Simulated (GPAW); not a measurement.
# GeSe2 (I-42d) in GPAW: convergence with smearing function

Aim: find how far smearing function must go before the results for GeSe2 settle, at LDA. This setting moves, with any that are tied to it; all else stays.

All numbers are computed with GPAW 26.7.0; they aren't measurements. Logs are shortened: lines on timing, memory, paths and dates and some standing lists are left out, and cuts for length are marked. The log counts tension as positive stress, the text compression.

### 1 The structure

Symmetry: I-42d, No. 122, tetragonal system. Conventional cell: a = 5.937 Å, b = 5.937 Å, c = 9.571 Å, α = 90.00°, β = 90.00°, γ = 90.00°. Se (site symmetry 2) is surrounded by 2 Ge at 2.37 Å. Ge (site symmetry -4) is surrounded by 4 Se at 2.37 Å.

The cell comes from a database or a generator and needn't be the stable form of this composition.

### 2 With smearing function fermi-dirac

run.py

```python
from ase.dft.bandgap import bandgap
from ase.io import read, write
from ase.units import GPa
from gpaw import GPAW, PW

atoms = read('GeSe2.xyz')

calc = GPAW(mode=PW(600),
            xc='LDA',
            kpts={'size': (4, 4, 4), 'gamma': True},
            occupations={'name': 'fermi-dirac', 'width': 0.1},
            nbands=30,
            convergence={'density': 1e-05, 'energy': 1e-05},
            maxiter=100,
            txt='gpaw.txt')
atoms.calc = calc
energy = atoms.get_potential_energy()
forces = atoms.get_forces()
stress = atoms.get_stress()
calc.write('gs.gpw')
write('result.traj', atoms)
print(f'Energy: {energy:.6f} eV')
print('Forces (eV/A):')
print(forces.round(4))
print('Stress (GPa):', (stress / GPa).round(3))
print('Fermi level:', round(calc.get_fermi_level(), 4), 'eV')
print(f'Gap: {bandgap(calc)[0]:.4f} eV, direct: {bandgap(calc, direct=True)[0]:.4f} eV')
```

GeSe2.xyz

```xyz
6
Lattice="-2.9683150457 2.9683150457 4.7856540259 2.9683150457 -2.9683150457 4.7856540259 2.9683150457 2.9683150457 -4.7856540259" Properties=species:S:1:pos:R:3 pbc="T T T"
Se     1.4841575228      1.4126613806     -1.1964135065
Se     1.4126613806      4.4524725686      1.1964135065
Se     1.5556536651     -1.4841575228      5.9820675324
Se     1.4841575228      1.5556536651      3.5892405194
Ge     0.0000000000      0.0000000000      0.0000000000
Ge     0.0000000000      2.9683150457      2.3928270130
```

Potentials or basis: the program's PAW data sets (release 1.2.1) made for this functional, pw.

On the command line:

```console
$ OMP_NUM_THREADS=1 python run.py
```

gpaw.txt:

```text
__  _  _
 | _ |_)|_||  |
 |__||  | ||/\| - 26.7.0

Input parameters:
  mode=PW(ecut=600.0),
  convergence={'density': 1e-05, 'energy': 1e-05},
  kpts=MonkhorstPack(size=(4, 4, 4), gamma=True),
  maxiter=100,
  nbands=30,
  occupations=Occupations(name='fermi-dirac', width=0.1),
  xc=XC(name='LDA')

Diagonalizing LCAO Hamiltonian
Converting LCAO to pw mode

           Se
             Se
          Ge
              Se

        Ge
             Se

Atoms  # Å, Bohr magnetons
|   | symbol |        x |         y |         z |    initial magnetic moments |
|---|--------|----------|-----------|-----------|-----------------------------|
| 0 |     Se | 1.484158 |  1.412661 | -1.196414 | ( 0.0000,  0.0000,  0.0000) |
| 1 |     Se | 1.412661 |  4.452473 |  1.196414 | ( 0.0000,  0.0000,  0.0000) |
| 2 |     Se | 1.555654 | -1.484158 |  5.982068 | ( 0.0000,  0.0000,  0.0000) |
| 3 |     Se | 1.484158 |  1.555654 |  3.589241 | ( 0.0000,  0.0000,  0.0000) |
| 4 |     Ge | 0.000000 |  0.000000 |  0.000000 | ( 0.0000,  0.0000,  0.0000) |
| 5 |     Ge | 0.000000 |  2.968315 |  2.392827 | ( 0.0000,  0.0000,  0.0000) |

Unit cell  # Å
| periodic |         x |         y |         z |  lengths |     angles |
|----------|-----------|-----------|-----------|----------|------------|
|      yes | -2.968315 |  2.968315 |  4.785654 | 6.365868 | 124.413037 |
|      yes |  2.968315 | -2.968315 |  4.785654 | 6.365868 | 124.413037 |
|      yes |  2.968315 |  2.968315 | -4.785654 | 6.365868 |  82.512525 |

Number of symmetries: 4
Symmetry operations  # r_c * U_cc + t_c -> r_c
|   | kind |            matrix            |
|---|------|------------------------------|
| 0 |  E   |  1, 0, 0,  0, 1, 0,  0, 0, 1 |
| 1 |  C2  |  0, 1, 0,  1, 0, 0, -1,-1,-1 |
| 2 |  S4  |  0, 0, 1, -1,-1,-1,  0, 1, 0 |
| 3 |  S4  | -1,-1,-1,  0, 0, 1,  1, 0, 0 |

BZ-sampling:
  Number of BZ points: 64
  Number of IBZ points: 14

  Monkhorst-Pack size: [4, 4, 4]
  Monkhorst-Pack shift: [0.125, 0.125, 0.125]

K-points  # in reciprocal-cell coordinates
|     |                                coordinates |     weight |
|-----|--------------------------------------------|------------|
|   0 | (  0.00000000,   0.00000000,   0.00000000) | 0.01562500 |
|   1 | (  0.25000000,  -0.25000000,   0.00000000) | 0.06250000 |
|   2 | (  0.25000000,  -0.25000000,   0.25000000) | 0.06250000 |
|   3 | (  0.25000000,   0.00000000,   0.00000000) | 0.12500000 |
|   4 | (  0.25000000,   0.25000000,  -0.25000000) | 0.03125000 |
|   5 | (  0.25000000,   0.25000000,   0.25000000) | 0.03125000 |
|   6 | (  0.50000000,   0.00000000,   0.25000000) | 0.12500000 |
|   7 | (  0.50000000,   0.00000000,   0.50000000) | 0.06250000 |
|   8 | (  0.50000000,   0.25000000,   0.00000000) | 0.12500000 |
|   9 | (  0.50000000,   0.25000000,   0.25000000) | 0.12500000 |
| ... |                                            |            |
|  13 | (  0.50000000,   0.50000000,   0.50000000) | 0.01562500 |

Plane wave coefficients: 5692
Cutoff: 600.0 eV

Spin-components: 1 (collinear spins)
Bands:           30
Projectors:      30
Spin-degeneracy: 2
Datatype:        complex128

Parallelization:
  kpt:    1
  domain: 1
  band:   1

Density:
  Valence electrons: 32.0
  Components: 1
  Grid points: [36 36 36]
  Charge: 0.0  # |e|

Potential:
  Grid points: [36 36 36]

species:
  Se:
    name:    Selenium
    Z:       34.0
    valence: 6
    core:    28
    charge:  0.0  # [|e|]
    compensation charges:
      type: gauss
      rc: 0.27  # [Å]
      lmax: 2
    cutoffs:
      filter: 1.77  # [Å]
      core: 2.67  # [Å]
    projectors
    | kind |    occ | energy [eV] | rcut [Å] |
    |------|--------|-------------|----------|
    |   4s |  2.000 |     -17.472 |    0.847 |
    |   4p |  4.000 |      -6.656 |    1.005 |
    |    s |        |       9.739 |    0.847 |
    |    p |        |      20.555 |    1.005 |
    |    d |        |       0.000 |    0.847 |

    Using partial waves for Se as LCAO basis

  Ge:
    name:    Germanium
    Z:       32.0
    valence: 4
    core:    28
    charge:  0.0  # [|e|]
    compensation charges:
      type: gauss
      rc: 0.32  # [Å]
      lmax: 2
    cutoffs:
      filter: 1.77  # [Å]
      core: 3.42  # [Å]
    projectors
    | kind |    occ | energy [eV] | rcut [Å] |
    |------|--------|-------------|----------|
    |   4s |  2.000 |     -11.940 |    1.005 |
    |   4p |  2.000 |      -4.047 |    1.005 |
    |    s |        |      15.272 |    1.005 |
    |    p |        |      23.164 |    1.005 |
    |    d |        |       0.000 |    1.005 |

    Using partial waves for Ge as LCAO basis

Reference energy: -378104.329991  # eV

eigensolver:
  PPCG
  Converge bands: occupied
  niter=2

density mixing:
  MSR1-Mixer
  Pratt-step length: 0.05
  Maximum mixing coefficient: 0.75
  Old densities: 10
  SVD Regularization: 0.005
  Good broyden scale: 1.0
  Trust region scale: 1.0
  Backstep threshold: 4.0
  History deletion threshold: 6.0
  Fourier metric: weight=20.0, sigma=0.015

occupation numbers:
  Fermi-Dirac:
    width: 0.1000  # eV

poisson solver:
  ecut: 4800.0  # eV

xc functional:
  name: None

convergence criteria:
- Maximum integral of absolute [dens]ity change: 1e-05 electrons / valence electron
- Maximum [total energy] change in last 3 cyles: 1e-05 eV / valence electron
- Maximum integral of absolute [eigenst]ate change: 4e-08 eV^2 / valence electron
maximum number of iterations: 100

SCF iterations
|iter     | |      energy | eigst |  dens |
|---------|-|-------------|-------|-------|
|iter:   1| |  -28.584049 | -0.35 |       |
|iter:   2| |  -28.506331 | -2.22 | -1.01 |
|iter:   3| |  -28.139245 | -2.38 | -1.04 |
|iter:   4| |  -28.120580 | -3.23 | -1.63 |
|iter:   5| |  -28.120688 | -4.33 | -2.43 |
|iter:   6| |  -28.120713c| -5.18 | -2.94 |
|iter:   7| |  -28.120714c| -5.92 | -3.42 |
|iter:   8| |  -28.120714c| -6.76 | -4.28 |
|iter:   9| |  -28.120715c| -7.51c| -4.81 |
|iter:  10| |  -28.120715c| -7.82c| -5.15c|

Converged in 10 steps
Energy contributions relative to reference atoms: (reference = -378104.329991)

Energy contributions:
  Kinetic:          49.298849
  Coulomb:         -47.739448
  Zero:              0.037569
  External:          0.000000
  Xc:              -29.717608
  Entropy:          -0.000154
  Spinorbit:         0.000000
  ----------------------------
  Free energy:     -28.120791
  Extrapolated:    -28.120715

dipole moment: (-10.163472, -9.262464, -15.659693)  # |e|*Ang

Fermi level: 3.793
Eigenvalues  # (at kpt = [0.000, 0.000, 0.000])
| band index |      eig [eV] | occ [0-2] |
|------------|---------------|-----------|
|          0 |       -11.183 |     2.000 |
|        ... |               |           |
|          8 |        -0.691 |     2.000 |
|          9 |        -0.315 |     2.000 |
|         10 |         1.166 |     2.000 |
|         11 |         1.166 |     2.000 |
|         12 |         1.172 |     2.000 |
|         13 |         2.632 |     2.000 |
[... 8 lines left out ...]
|         22 |         9.514 |     0.000 |
|         23 |         9.727 |     0.000 |
|        ... |               |           |
|         29 |        12.141 |     0.000 |

Gap: 1.527 eV
Transition (v -> c):
  (s=0, k=0, n=15, [0.00, 0.00, 0.00]) -> (s=0, k=13, n=16, [0.50, 0.50, 0.50])
Direct/indirect transitions are different
Direct gap: 1.612 eV
Transition at: (s=0, k=0, n=15, [0.00, 0.00, 0.00])

Forces  # eV/Ang
|        x |        y |        z |
|----------|----------|----------|
|  0.00006 |  0.00392 | -0.00005 |  # Se   0
|  0.00392 | -0.00006 |  0.00005 |  # Se   1
| -0.00392 |  0.00006 |  0.00005 |  # Se   2
| -0.00006 | -0.00392 | -0.00005 |  # Se   3
|  0.00000 |  0.00000 |  0.00000 |  # Ge   4
|  0.00000 |  0.00000 |  0.00000 |  # Ge   5

Stress tensor  # eV/Ang^3
|         x |        y |         z |
|-----------|----------|-----------|
|  0.010011 | 0.000000 | -0.000000 |
|  0.000000 | 0.010011 |  0.000000 |
| -0.000000 | 0.000000 |  0.011088 |

# Writing to gs.gpw (mode='')
```

It took 54 s on 1 thread of Arm Neoverse V1, shared host; peak memory 0.24 GiB.

Results:

```yaml
Free_energy: -28.1208 eV
Pressure: -1.7 GPa
Largest_force: 0.004 eV/Å
Band_gap_on_the_k_mesh: 1.53 eV, indirect (least direct gap 1.61 eV)
```

### 3 With smearing function gaussian

Changes to run.py since step 2:

```diff
@@ -10,3 +10,3 @@
             kpts={'size': (4, 4, 4), 'gamma': True},
-            occupations={'name': 'fermi-dirac', 'width': 0.1},
+            occupations={'name': 'methfessel-paxton', 'order': 0, 'width': 0.1},
             nbands=30,
```

GeSe2.xyz is that of step 2.

Potentials or basis: the program's PAW data sets (release 1.2.1) made for this functional, pw.

On the command line:

```console
$ OMP_NUM_THREADS=1 python run.py
```

Run time: 54 s. Hardware: 1 thread of Arm Neoverse V1, shared host; peak memory 0.24 GiB.

The run converged. Its results:

* Free energy: -28.1208 eV
* Pressure: -1.7 GPa
* Largest force: 0.004 eV/Å
* Band gap on the k mesh: 1.53 eV, indirect (least direct gap 1.61 eV)

### 4 With smearing function marzari-vanderbilt

Changes to run.py since step 3:

```diff
@@ -10,3 +10,3 @@
             kpts={'size': (4, 4, 4), 'gamma': True},
-            occupations={'name': 'methfessel-paxton', 'order': 0, 'width': 0.1},
+            occupations={'name': 'marzari-vanderbilt', 'width': 0.1},
             nbands=30,
```

GeSe2.xyz is that of step 3.

On the command line:

```console
$ OMP_NUM_THREADS=1 python run.py
```

It took 55 s on 1 thread of Arm Neoverse V1, shared host; peak memory 0.24 GiB.

It converged, with:

- Free energy: -28.1208 eV
- Pressure: -1.7 GPa
- Largest force: 0.004 eV/Å
- Band gap on the k mesh: 1.53 eV, indirect (least direct gap 1.61 eV)

### 5 With smearing function methfessel-paxton

Changes to run.py since step 4:

```diff
@@ -10,3 +10,3 @@
             kpts={'size': (4, 4, 4), 'gamma': True},
-            occupations={'name': 'marzari-vanderbilt', 'width': 0.1},
+            occupations={'name': 'methfessel-paxton', 'width': 0.1, 'order': 1},
             nbands=30,
```

GeSe2.xyz is that of step 4.

On the command line:

```console
$ OMP_NUM_THREADS=1 python run.py
```

Run time: 53 s. Hardware: 1 thread of Arm Neoverse V1, shared host; peak memory 0.24 GiB.

The run converged. Its results:

```
Free energy            : -28.1208 eV
Pressure               : -1.7 GPa
Largest force          : 0.004 eV/Å
Band gap on the k mesh : 1.53 eV, indirect (least direct gap 1.61 eV)
```

### 6 With smearing function tetrahedron-method

Changes to run.py since step 5:

```diff
@@ -10,3 +10,3 @@
             kpts={'size': (4, 4, 4), 'gamma': True},
-            occupations={'name': 'methfessel-paxton', 'width': 0.1, 'order': 1},
+            occupations={'name': 'tetrahedron-method'},
             nbands=30,
```

GeSe2.xyz is that of step 5.

Potentials or basis: the program's PAW data sets (release 1.2.1) made for this functional, pw.

On the command line:

```console
$ OMP_NUM_THREADS=1 python run.py
```

Wall time 53 s (1 thread of Arm Neoverse V1, shared host); peak memory 0.24 GiB.

Results (log left out):

```
Free energy            : -28.1208 eV
Pressure               : -1.7 GPa
Largest force          : 0.004 eV/Å
Band gap on the k mesh : 1.53 eV, indirect (least direct gap 1.61 eV)
```

### 7 With smearing function improved-tetrahedron-method

Changes to run.py since step 6:

```diff
@@ -10,3 +10,3 @@
             kpts={'size': (4, 4, 4), 'gamma': True},
-            occupations={'name': 'tetrahedron-method'},
+            occupations={'name': 'improved-tetrahedron-method'},
             nbands=30,
```

GeSe2.xyz is that of step 6.

On the command line:

```console
$ OMP_NUM_THREADS=1 python run.py
```

Wall time 55 s (1 thread of Arm Neoverse V1, shared host); peak memory 0.24 GiB.

It converged, with:

```yaml
Free_energy: -28.1208 eV
Pressure: -1.7 GPa
Largest_force: 0.004 eV/Å
Band_gap_on_the_k_mesh: 1.53 eV, indirect (least direct gap 1.61 eV)
```

### 8 With smearing function fixed

Changes to run.py since step 7:

```diff
@@ -10,3 +10,3 @@
             kpts={'size': (4, 4, 4), 'gamma': True},
-            occupations={'name': 'improved-tetrahedron-method'},
+            occupations={'width': 0.0},
             nbands=30,
```

GeSe2.xyz is that of step 7.

On the command line:

```console
$ OMP_NUM_THREADS=1 python run.py
```

It took 55 s on 1 thread of Arm Neoverse V1, shared host; peak memory 0.24 GiB.

The run converged. Its results:

```
Free energy            : -28.1208 eV
Pressure               : -1.7 GPa
Largest force          : 0.004 eV/Å
Band gap on the k mesh : 1.53 eV, indirect (least direct gap 1.61 eV)
```

### 9 The series at a glance

```tsv
smearing function	energy less the tightest run, at zero smearing (meV/atom)	SCF cycles	CPU time (s)	peak memory (GiB)
fermi-dirac	0.01	10	54	0.24
gaussian	0.00	10	54	0.24
marzari-vanderbilt	0.00	10	55	0.24
methfessel-paxton	0.00	10	53	0.24
tetrahedron-method	0.00	10	53	0.24
improved-tetrahedron-method	0.00	10	55	0.24
fixed	0.00	10	55	0.24
```

Against the tightest run, the energy stays within 1 meV/atom from fermi-dirac on. The tightest run that finished is the yardstick and may itself not be fully converged.
